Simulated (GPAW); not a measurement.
# GaP (F-43m) in GPAW: notebook

Aim: see how the results for GaP move with the level of theory and the settings. Levels: vdW-DF2, LDA, PBE. Tasks: equation of state, G0W0 quasiparticle levels.

Everything below comes from runs of GPAW 26.7.0. Logs are shortened: lines on timing, memory, paths and dates and some standing lists are left out, and cuts for length are marked. The log counts tension as positive stress, the text compression.

**The experiment to reproduce.**

From “Phosphorous dimerization in GaP at high pressure”, 2017, arxiv:1709.06667, for a bulk crystal of GaP: bulk modulus 87.5 ± 0.6 GPa.

The runs below are set against these values where they give the same quantity.

**1. The crystal as given**

The structure is cubic, space group F-43m (No. 216). The conventional cell has a = 5.451 Å, b = 5.451 Å, c = 5.451 Å, α = 90.00°, β = 90.00°, γ = 90.00°. Ga (site symmetry -43m) has 4 P at 2.36 Å as nearest neighbours. P (site symmetry -43m) is surrounded by 4 Ga at 2.36 Å.

**2. Equation of state, vdW-DF2**

run.py

```python
from ase.eos import EquationOfState
from ase.io import Trajectory
from ase.spacegroup import crystal
from ase.units import GPa
from gpaw import GPAW, PW

# Ga 4a
# P 4c
atoms = crystal(['Ga', 'P'],
                basis=[[0.0, 0.0, 0.0],
                       [0.25, 0.25, 0.25]],
                spacegroup=216, setting=1,  # F-43m
                cellpar=[5.4505, 5.4505, 5.4505, 90.0, 90.0, 90.0],
                primitive_cell=True)

traj = Trajectory('eos.traj', 'w')
volumes, energies = [], []
for x in [0.94, 0.96, 0.98, 1.0, 1.02, 1.04, 1.06]:
    a = atoms.copy()
    a.set_cell(atoms.cell * x**(1 / 3), scale_atoms=True)
    calc = GPAW(mode=PW(600),
                xc={'name': 'vdW-DF2', 'backend': 'libvdwxc'},
                kpts={'size': (8, 8, 8), 'gamma': True},
                occupations={'name': 'fermi-dirac', 'width': 0.05},
                nbands=11,
                convergence={'density': 1e-05, 'energy': 1e-05},
                maxiter=150,
                txt=f'eos-{x:.2f}.txt')
    a.calc = calc
    energies.append(a.get_potential_energy(force_consistent=True))
    volumes.append(a.get_volume())
    calc.write(f'eos-{x:.2f}.gpw')
    traj.write(a)
    print(f'{x:.2f} {volumes[-1]:10.4f} A^3 {energies[-1]:14.6f} eV', flush=True)

v0, e0, B = EquationOfState(volumes, energies, eos='birchmurnaghan').fit()
print(f'V0 = {v0:.4f} A^3, E0 = {e0:.6f} eV, B0 = {B / GPa:.2f} GPa')
```

Potentials or basis: GPAW PAW data sets (gpaw-data 1.2.1), pw.

The run is started by

```
> OMP_NUM_THREADS=1 python run.py
```

Log:

```text
__  _  _
 | _ |_)|_||  |
 |__||  | ||/\| - 26.7.0

Input parameters:
  mode=PW(ecut=600.0),
  convergence={'density': 1e-05, 'energy': 1e-05},
  kpts=MonkhorstPack(size=(8, 8, 8), gamma=True),
  maxiter=150,
  nbands=11,
  occupations=Occupations(name='fermi-dirac', width=0.05),
  xc=XC(name='vdW-DF2', backend='libvdwxc')

Diagonalizing LCAO Hamiltonian
Converting LCAO to pw mode

           P

       Ga

Atoms  # Å, Bohr magnetons
|   | symbol |        x |        y |        z |    initial magnetic moments |
|---|--------|----------|----------|----------|-----------------------------|
| 0 |     Ga | 0.000000 | 0.000000 | 0.000000 | ( 0.0000,  0.0000,  0.0000) |
| 1 |      P | 1.334809 | 1.334809 | 1.334809 | ( 0.0000,  0.0000,  0.0000) |

Unit cell  # Å
| periodic |        x |        y |        z |  lengths |    angles |
|----------|----------|----------|----------|----------|-----------|
|      yes | 0.000000 | 2.669617 | 2.669617 | 3.775409 | 60.000000 |
|      yes | 2.669617 | 0.000000 | 2.669617 | 3.775409 | 60.000000 |
|      yes | 2.669617 | 2.669617 | 0.000000 | 3.775409 | 60.000000 |

Number of symmetries: 24
Symmetry operations  # r_c * U_cc + t_c -> r_c
|    | kind |            matrix            |
|----|------|------------------------------|
|  0 |  E   |  1, 0, 0,  0, 1, 0,  0, 0, 1 |
|  1 |  σ   |  1, 0, 0,  0, 0, 1,  0, 1, 0 |
|  2 |  σ   |  1, 0,-1,  0, 1,-1,  0, 0,-1 |
|  3 |  C3  |  1, 0,-1,  0, 0,-1,  0, 1,-1 |
|  4 |  C3  |  1,-1, 0,  0,-1, 1,  0,-1, 0 |
|  5 |  σ   |  1,-1, 0,  0,-1, 0,  0,-1, 1 |
|  6 |  σ   |  0, 1, 0,  1, 0, 0,  0, 0, 1 |
|  7 |  C3  |  0, 1, 0,  0, 0, 1,  1, 0, 0 |
|  8 |  C2  |  0, 1,-1,  1, 0,-1,  0, 0,-1 |
|  9 |  S4  |  0, 1,-1,  0, 0,-1,  1, 0,-1 |
| 10 |  C3  |  0, 0, 1,  1, 0, 0,  0, 1, 0 |
| 11 |  σ   |  0, 0, 1,  0, 1, 0,  1, 0, 0 |
| 12 |  S4  |  0, 0,-1,  1, 0,-1,  0, 1,-1 |
| 13 |  C3  |  0, 0,-1,  0, 1,-1,  1, 0,-1 |
| 14 |  S4  |  0,-1, 1,  1,-1, 0,  0,-1, 0 |
| 15 |  C2  |  0,-1, 1,  0,-1, 0,  1,-1, 0 |
| 16 |  C3  |  0,-1, 0,  1,-1, 0,  0,-1, 1 |
| 17 |  S4  |  0,-1, 0,  0,-1, 1,  1,-1, 0 |
| 18 |  S4  | -1, 1, 0, -1, 0, 1, -1, 0, 0 |
| 19 |  C3  | -1, 1, 0, -1, 0, 0, -1, 0, 1 |
| 20 |  C3  | -1, 0, 1, -1, 1, 0, -1, 0, 0 |
| 21 |  S4  | -1, 0, 1, -1, 0, 0, -1, 1, 0 |
| 22 |  σ   | -1, 0, 0, -1, 1, 0, -1, 0, 1 |
| 23 |  C2  | -1, 0, 0, -1, 0, 1, -1, 1, 0 |

BZ-sampling:
  Number of BZ points: 512
  Number of IBZ points: 29

  Monkhorst-Pack size: [8, 8, 8]
  Monkhorst-Pack shift: [0.0625, 0.0625, 0.0625]

K-points  # in reciprocal-cell coordinates
|     |                                coordinates |     weight |
|-----|--------------------------------------------|------------|
|   0 | (  0.00000000,   0.00000000,   0.00000000) | 0.00195312 |
|   1 | (  0.12500000,   0.12500000,   0.00000000) | 0.01171875 |
|   2 | (  0.12500000,   0.12500000,   0.12500000) | 0.01562500 |
|   3 | (  0.25000000,   0.12500000,   0.12500000) | 0.02343750 |
|   4 | (  0.25000000,   0.25000000,   0.00000000) | 0.01171875 |
|   5 | (  0.25000000,   0.25000000,   0.12500000) | 0.04687500 |
|   6 | (  0.25000000,   0.25000000,   0.25000000) | 0.01562500 |
|   7 | (  0.37500000,   0.25000000,  -0.37500000) | 0.04687500 |
|   8 | (  0.37500000,   0.25000000,   0.12500000) | 0.04687500 |
|   9 | (  0.37500000,   0.25000000,   0.25000000) | 0.04687500 |
| ... |                                            |            |
|  28 | (  0.50000000,   0.50000000,   0.50000000) | 0.00781250 |

Plane wave coefficients: 1287
Cutoff: 600.0 eV

Spin-components: 1 (collinear spins)
Bands:           11
Projectors:      10
Spin-degeneracy: 2
Datatype:        complex128

Parallelization:
  kpt:    1
  domain: 1
  band:   1

Density:
  Valence electrons: 8.0
  Components: 1
  Grid points: [24 24 24]
  Charge: 0.0  # |e|

Potential:
  Grid points: [24 24 24]

species:
  Ga:
    name:    Gallium
    Z:       31.0
    valence: 3
    core:    28
    charge:  0.0  # [|e|]
    compensation charges:
      type: gauss
      rc: 0.37  # [Å]
      lmax: 2
    cutoffs:
      filter: 2.06  # [Å]
      core: 4.17  # [Å]
    projectors
    | kind |    occ | energy [eV] | rcut [Å] |
    |------|--------|-------------|----------|
    |   4s |  2.000 |      -8.945 |    1.164 |
    |   4p |  1.000 |      -2.580 |    1.164 |
    |    s |        |      18.266 |    1.164 |
    |    p |        |      24.631 |    1.164 |
    |    d |        |       0.000 |    1.164 |

    Using partial waves for Ga as LCAO basis

  P:
    name:    Phosphorus
    Z:       15.0
    valence: 5
    core:    10
    charge:  0.0  # [|e|]
    compensation charges:
      type: gauss
      rc: 0.30  # [Å]
      lmax: 2
    cutoffs:
      filter: 1.69  # [Å]
      core: 1.81  # [Å]
    projectors
    | kind |    occ | energy [eV] | rcut [Å] |
    |------|--------|-------------|----------|
    |   3s |  2.000 |     -13.968 |    0.953 |
    |   3p |  3.000 |      -5.506 |    0.953 |
    |    s |        |      13.244 |    0.953 |
    |    p |        |      21.705 |    0.953 |
    |    d |        |       0.000 |    0.953 |

    Using partial waves for P as LCAO basis

Reference energy: -62187.585188  # eV

eigensolver:
  PPCG
  Converge bands: occupied
  niter=2

density mixing:
  MSR1-Mixer
  Pratt-step length: 0.05
  Maximum mixing coefficient: 0.75
  Old densities: 10
  SVD Regularization: 0.005
  Good broyden scale: 1.0
  Trust region scale: 1.0
  Backstep threshold: 4.0
  History deletion threshold: 6.0
  Fourier metric: weight=20.0, sigma=0.015

occupation numbers:
  Fermi-Dirac:
    width: 0.0500  # eV

poisson solver:
  ecut: 4800.0  # eV

xc functional:
  name: vdW-DF2 with libvdwxc
  Mode: serial
  Semilocal: GGA_X_RPW86+LDA_C_PW with 2 nearest neighbor stencil
  Local blocksize: 48 x 48 x 48
  PAW datasets: PBE

convergence criteria:
- Maximum integral of absolute [dens]ity change: 1e-05 electrons / valence electron
- Maximum [total energy] change in last 3 cyles: 1e-05 eV / valence electron
- Maximum integral of absolute [eigenst]ate change: 4e-08 eV^2 / valence electron
maximum number of iterations: 150

SCF iterations
|iter     | |      energy | eigst |  dens |
|---------|-|-------------|-------|-------|
|iter:   1| | -101.552309 | -0.15 |       |
|iter:   2| | -101.495548 | -2.25 | -0.78 |
|iter:   3| | -101.203935 | -1.53 | -0.82 |
|iter:   4| | -101.202083 | -2.98 | -1.46 |
|iter:   5| | -101.203072 | -3.94 | -1.93 |
|iter:   6| | -101.203176 | -4.92 | -2.57 |
|iter:   7| | -101.203180 | -6.35 | -3.43 |
|iter:   8| | -101.203180c| -7.30 | -3.86 |
|iter:   9| | -101.203180c| -8.01c| -4.94 |
|iter:  10| | -101.203180c| -8.47c| -5.36c|

Converged in 10 steps
Energy contributions relative to reference atoms: (reference = -62187.585188)

Energy contributions:
  Kinetic:          43.063784
  Coulomb:         -37.647382
  Zero:              0.027348
  External:          0.000000
  Xc:             -106.646930
  Entropy:          -0.000000
  Spinorbit:         0.000000
  ----------------------------
  Free energy:    -101.203180
  Extrapolated:   -101.203180

dipole moment: (-16.647274, -16.647274, -16.647274)  # |e|*Ang

Fermi level: 6.499
Eigenvalues  # (at kpt = [0.000, 0.000, 0.000])
| band index |      eig [eV] | occ [0-2] |
|------------|---------------|-----------|
|          0 |        -7.244 |     2.000 |
|          1 |         5.652 |     2.000 |
|          2 |         5.652 |     2.000 |
|          3 |         5.652 |     2.000 |
|          4 |         7.999 |     0.000 |
|          5 |         9.692 |     0.000 |
|          6 |         9.692 |     0.000 |
|          7 |         9.692 |     0.000 |
|          8 |        14.973 |     0.000 |
|          9 |        15.623 |     0.000 |
|         10 |        15.623 |     0.000 |

Gap: 1.740 eV
Transition (v -> c):
  (s=0, k=0, n=3, [0.00, 0.00, 0.00]) -> (s=0, k=12, n=4, [0.38, 0.38, 0.00])
Direct/indirect transitions are different
Direct gap: 2.347 eV
Transition at: (s=0, k=0, n=3, [0.00, 0.00, 0.00])
# Writing to eos-0.94.gpw (mode='')
```

Run time: 54 s. Hardware: 1 thread of Intel Xeon Platinum 8488C (Sapphire Rapids), shared host; peak memory 0.32 GiB.

Results:

- Equilibrium volume: 22.59 Å³/atom (rough: see the caveat)
- Bulk modulus: 69 GPa (rough)

Energy against volume, from the lowest point:
| volume (Å³/atom) | energy (meV/atom) |
| --- | --- |
| 19.026 | 149.64 |
| 19.431 | 110.09 |
| 19.836 | 77.14 |
| 20.240 | 50.17 |
| 20.645 | 28.69 |
| 21.050 | 12.13 |
| 21.455 | 0.00 |

Caveat: the data sets keep Ga 3d, Li 1s and Be 1s frozen, and some such compounds lay over 1.5 % in volume off other programs; the minimum lies near or beyond the end of the volumes run; the PAW data sets were made with another functional, which shifts forces and pressure a little.

**3. Equation of state, LDA**

run.py

```python
from ase.eos import EquationOfState
from ase.io import Trajectory, read
from ase.units import GPa
from gpaw import GPAW, PW

atoms = read('POSCAR')

traj = Trajectory('eos.traj', 'w')
volumes, energies = [], []
for x in [0.94, 0.96, 0.98, 1.0, 1.02, 1.04, 1.06]:
    a = atoms.copy()
    a.set_cell(atoms.cell * x**(1 / 3), scale_atoms=True)
    calc = GPAW(mode=PW(600),
                xc='LDA',
                kpts={'size': (8, 8, 8), 'gamma': True},
                occupations={'name': 'fermi-dirac', 'width': 0.05},
                nbands=11,
                convergence={'density': 1e-05, 'energy': 1e-05},
                maxiter=150,
                txt=f'eos-{x:.2f}.txt')
    a.calc = calc
    energies.append(a.get_potential_energy(force_consistent=True))
    volumes.append(a.get_volume())
    p = -a.get_stress()[:3].mean() / GPa
    calc.write(f'eos-{x:.2f}.gpw')
    traj.write(a)
    print(f'{x:.2f} {volumes[-1]:10.4f} A^3 {energies[-1]:14.6f} eV {p:9.3f} GPa', flush=True)

v0, e0, B = EquationOfState(volumes, energies, eos='birchmurnaghan').fit()
print(f'V0 = {v0:.4f} A^3, E0 = {e0:.6f} eV, B0 = {B / GPa:.2f} GPa')
```

POSCAR

```
GaP
1.0
    0.0000000000      2.7252500000      2.7252500000
    2.7252500000      0.0000000000      2.7252500000
    2.7252500000      2.7252500000      0.0000000000
Ga P
1 1
Direct
    0.0000000000      0.0000000000      0.0000000000
    0.7500000000      0.7500000000      0.7500000000
```

Potentials or basis: the program's PAW data sets (release 1.2.1) made for this functional, pw.

The run is started by

```
> OMP_NUM_THREADS=1 python run.py
```

Log:

```text
__  _  _
 | _ |_)|_||  |
 |__||  | ||/\| - 26.7.0

Input parameters:
  mode=PW(ecut=600.0),
  convergence={'density': 1e-05, 'energy': 1e-05},
  kpts=MonkhorstPack(size=(8, 8, 8), gamma=True),
  maxiter=150,
  nbands=11,
  occupations=Occupations(name='fermi-dirac', width=0.05),
  xc=XC(name='LDA')

Diagonalizing LCAO Hamiltonian
Converting LCAO to pw mode

                    P

       Ga

Atoms  # Å, Bohr magnetons
|   | symbol |        x |        y |        z |    initial magnetic moments |
|---|--------|----------|----------|----------|-----------------------------|
| 0 |     Ga | 0.000000 | 0.000000 | 0.000000 | ( 0.0000,  0.0000,  0.0000) |
| 1 |      P | 4.032627 | 4.032627 | 4.032627 | ( 0.0000,  0.0000,  0.0000) |

Unit cell  # Å
| periodic |        x |        y |        z |  lengths |    angles |
|----------|----------|----------|----------|----------|-----------|
|      yes | 0.000000 | 2.688418 | 2.688418 | 3.801997 | 60.000000 |
|      yes | 2.688418 | 0.000000 | 2.688418 | 3.801997 | 60.000000 |
|      yes | 2.688418 | 2.688418 | 0.000000 | 3.801997 | 60.000000 |

Number of symmetries: 24
Symmetry operations  # r_c * U_cc + t_c -> r_c
|    | kind |            matrix            |
|----|------|------------------------------|
|  0 |  E   |  1, 0, 0,  0, 1, 0,  0, 0, 1 |
|  1 |  σ   |  1, 0, 0,  0, 0, 1,  0, 1, 0 |
|  2 |  σ   |  1, 0,-1,  0, 1,-1,  0, 0,-1 |
|  3 |  C3  |  1, 0,-1,  0, 0,-1,  0, 1,-1 |
|  4 |  C3  |  1,-1, 0,  0,-1, 1,  0,-1, 0 |
|  5 |  σ   |  1,-1, 0,  0,-1, 0,  0,-1, 1 |
|  6 |  σ   |  0, 1, 0,  1, 0, 0,  0, 0, 1 |
[... 144 lines left out ...]
- Maximum [total energy] change in last 3 cyles: 1e-05 eV / valence electron
- Maximum integral of absolute [eigenst]ate change: 4e-08 eV^2 / valence electron
maximum number of iterations: 150

SCF iterations
|iter     | |      energy | eigst |  dens |
|---------|-|-------------|-------|-------|
|iter:   1| |  -10.574119 | -0.24 |       |
|iter:   2| |  -10.537734 | -2.34 | -0.84 |
|iter:   3| |  -10.352787 | -1.92 | -0.88 |
|iter:   4| |  -10.350074 | -3.43 | -1.55 |
|iter:   5| |  -10.350023 | -4.51 | -2.12 |
|iter:   6| |  -10.350040c| -5.85 | -2.78 |
|iter:   7| |  -10.350040c| -7.29 | -3.80 |
|iter:   8| |  -10.350040c| -7.69c| -4.28 |
|iter:   9| |  -10.350040c| -8.71c| -5.43c|

Converged in 9 steps
Energy contributions relative to reference atoms: (reference = -62080.661910)

Energy contributions:
  Kinetic:          29.846344
  Coulomb:         -26.124993
  Zero:              0.014927
  External:          0.000000
  Xc:              -14.086319
  Entropy:          -0.000000
  Spinorbit:         0.000000
  ----------------------------
  Free energy:     -10.350040
  Extrapolated:    -10.350040

dipole moment: (-10.654692, -10.654692, -10.654692)  # |e|*Ang

Fermi level: 5.846
Eigenvalues  # (at kpt = [0.000, 0.000, 0.000])
| band index |      eig [eV] | occ [0-2] |
|------------|---------------|-----------|
|          0 |        -7.654 |     2.000 |
|          1 |         5.149 |     2.000 |
|          2 |         5.149 |     2.000 |
|          3 |         5.149 |     2.000 |
|          4 |         7.184 |     0.000 |
|          5 |         8.977 |     0.000 |
|          6 |         8.977 |     0.000 |
|          7 |         8.977 |     0.000 |
|          8 |        13.900 |     0.000 |
|          9 |        14.921 |     0.000 |
|         10 |        14.921 |     0.000 |

Gap: 1.431 eV
Transition (v -> c):
  (s=0, k=0, n=3, [0.00, 0.00, 0.00]) -> (s=0, k=24, n=4, [0.50, 0.50, 0.00])
Direct/indirect transitions are different
Direct gap: 2.035 eV
Transition at: (s=0, k=0, n=3, [0.00, 0.00, 0.00])

Stress tensor  # eV/Ang^3
|         x |         y |         z |
|-----------|-----------|-----------|
| -0.020103 |  0.000000 |  0.000000 |
|  0.000000 | -0.020103 | -0.000000 |
|  0.000000 | -0.000000 | -0.020103 |

# Writing to eos-0.96.gpw (mode='')
```

stdout:

```text
0.94    38.0519 A^3     -10.327830 eV     5.576 GPa
0.96    38.8616 A^3     -10.350040 eV     3.221 GPa
0.98    39.6712 A^3     -10.360984 eV     1.116 GPa
1.00    40.4808 A^3     -10.361866 eV    -0.765 GPa
1.02    41.2904 A^3     -10.353759 eV    -2.445 GPa
1.04    42.1000 A^3     -10.337631 eV    -3.943 GPa
1.06    42.9096 A^3     -10.314347 eV    -5.278 GPa
V0 = 40.1474 A^3, E0 = -10.362647 eV, B0 = 92.26 GPa
```

Wall time 42 s (1 thread of Intel Xeon Platinum 8488C (Sapphire Rapids), shared host); peak memory 0.2 GiB.

Results:

```yaml
Equilibrium_volume: 20.07 Å³/atom
Bulk_modulus: 92 GPa
Pressure_derivative_of_the_bulk_modulus: 4.6
```

Energy against volume, from the lowest point:
```csv
volume (Å³/atom),energy (meV/atom)
19.026,17.02
19.431,5.91
19.836,0.44
20.240,0.00
20.645,4.05
21.050,12.12
21.455,23.76
```

Caveat: the data sets keep Ga 3d, Li 1s and Be 1s frozen, and some such compounds lay over 1.5 % in volume off other programs.

(Part 1 of 2 ends here.)
